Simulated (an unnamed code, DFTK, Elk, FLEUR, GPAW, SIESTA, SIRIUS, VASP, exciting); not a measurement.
# ZrC: 9 runs at one level of theory

```
Zr C
1.0
     0.00000    2.36500    2.36500
     2.36500    0.00000    2.36500
     2.36500    2.36500    0.00000
Zr C
1 1
Direct
  0.50000 0.50000 0.50000
  0.00000 0.00000 0.00000
```

Alike in all runs: task equation of state; functional PBEsol; k mesh 10 × 10 × 10; occupations fermi-dirac, width 0.05 eV; no spin polarisation; no spin-orbit coupling.

```tsv
program and potentials	plane-wave cutoff (eV)	notes	equilibrium volume (Å³/atom)	bulk modulus (GPa)
DFTK, PseudoDojo SR PBEsol 0.4.1 standard (PBEsol)	1116	-	12.74	235.6
VASP, PBE PAW files C, Zr_sv, 520 eV	520	potentials made for PBE	12.75	235.3
FLEUR, all-electron, FLAPW	-	-	12.73	236.1
unnamed code, all-electron LAPW, scalar-relativistic	-	-	12.73	235.8
SIRIUS, PseudoDojo 0.4.1 PBEsol standard (scalar relativistic)	1127	-	12.74	235.6
exciting, all-electron LAPW+lo, shipped species files, valence relativity iora*	-	-	12.73	237.0
SIESTA, files PseudoDojo sr-pbesol-0.4.1-standard, DZP (energy shift 0.003 Ry; two zetas on semicore shells)	-	atomic basis	12.85	237.3
Elk, all-electron APW+lo, large basis	-	-	12.73	235.9
GPAW, PAW data sets generated for this functional	800	-	12.68	236.3
```

The equilibrium volume spans 12.68 (GPAW, PAW data sets generated for this functional) to 12.85 Å³/atom (SIESTA, files PseudoDojo sr-pbesol-0.4.1-standard, DZP (energy shift 0.003 Ry; two zetas on semicore shells)), with all-electron results at 12.73. The bulk modulus spans 235.3 (VASP, PBE PAW files C, Zr_sv, 520 eV) to 237.3 GPa (SIESTA, files PseudoDojo sr-pbesol-0.4.1-standard, DZP (energy shift 0.003 Ry; two zetas on semicore shells)), with all-electron results at 235.8 to 237.0. Rows in atomic bases carry the error of their basis and grid, which can be large.

Differences between rows come from potentials, basis sets and numerical settings, since the functional is the same but for its coding. Runs on potential files found faulty are left out.

Wall time with 2 atoms in the input: PBEsol equation of state in the unnamed code, 37 s on one thread. Time covers all that its run computed. The hosts were shared with other jobs. The unnamed code was a development build.
